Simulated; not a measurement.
**Relaxing Fe2Mo**

Level of theory: DFT PBE, scalar-relativistic, plane waves, PAW. Cutoff 420 eV, Γ-centred k mesh, Gaussian smearing, collinear spin, first started from parallel moments.

The start is a database structure of Fe2Mo, space group Cmcm (No. 63).

```yaml
crystal:
  lattice:
    - [2.31856, -4.05880, 0.00000]
    - [2.31856, 4.05880, 0.00000]
    - [0.00000, 0.00000, 7.94457]
  atoms:
    - { symbol: Fe, position: [0.34136, 0.16919, 0.75000] }
    - { symbol: Fe, position: [0.82959, 0.17041, 0.75000] }
    - { symbol: Fe, position: [0.83081, 0.65864, 0.75000] }
    - { symbol: Fe, position: [0.65864, 0.83081, 0.25000] }
    - { symbol: Fe, position: [0.17041, 0.82959, 0.25000] }
    - { symbol: Fe, position: [0.16919, 0.34136, 0.25000] }
    - { symbol: Fe, position: [0.00000, 0.00000, 0.00000] }
    - { symbol: Fe, position: [0.00000, 0.00000, 0.50000] }
    - { symbol: Mo, position: [0.66474, 0.33526, 0.43187] }
    - { symbol: Mo, position: [0.33526, 0.66474, 0.56813] }
    - { symbol: Mo, position: [0.33526, 0.66474, 0.93187] }
    - { symbol: Mo, position: [0.66474, 0.33526, 0.06813] }
```

Steps on the 4×4×2 mesh (12 atoms). 4 of 4 steps are shown, and the free energy counts from the last. Trial steps that were taken back and renewals of the plane-wave basis can be among the rows.

```csv
step,ΔF (meV/atom),V (Å³/atom),P (GPa),largest force component (eV/Å)
1,7.6,12.46,-4.09,0.154
2,0.4,12.23,-0.33,0.102
3,-0.1,12.20,0.02,0.038
4,0.0,12.20,0.02,0.038
```

A final relaxation ran on a 12×12×6 mesh. The relaxed crystal, P6_3/mmc (No. 194):

```
Fe Mo
1.0
     4.66657    0.00000    0.00000
    -2.33329    4.04137    0.00000
     0.00000    0.00000    7.78305
Fe Mo
8 4
Direct
  0.17064 0.82936 0.25000
  0.17064 0.34128 0.25000
  0.65872 0.82936 0.25000
  0.82936 0.17064 0.75000
  0.82936 0.65872 0.75000
  0.34128 0.17064 0.75000
  0.00000 0.00000 0.50000
  0.00000 0.00000 0.00000
  0.33333 0.66667 0.93046
  0.66667 0.33333 0.06954
  0.66667 0.33333 0.43046
  0.33333 0.66667 0.56954
```

For Fe2Mo, the volume per atom is 12.23 Å³. The density is 9.40 g/cm³ and the energy over the elements is -0.01 eV/atom. The gap on the 12×12×6 mesh is 0 eV (a metal) and the net moment per atom is 0.38 μB. The largest site moment is 1.20 μB.

Energies over the elements count from the elements' standard structures at the same level, with no empirical corrections.

The final run used a 12×12×6 mesh on its 12-atom cell and 0.10 eV smearing. For metals, differences of a few meV/atom aren't resolved.

A structure relaxed within its symmetry needn't be a true minimum.

Cost: 4 runs of about 26 core-minutes in all, on Intel Xeon Platinum 8488C (Sapphire Rapids) (shared hosts).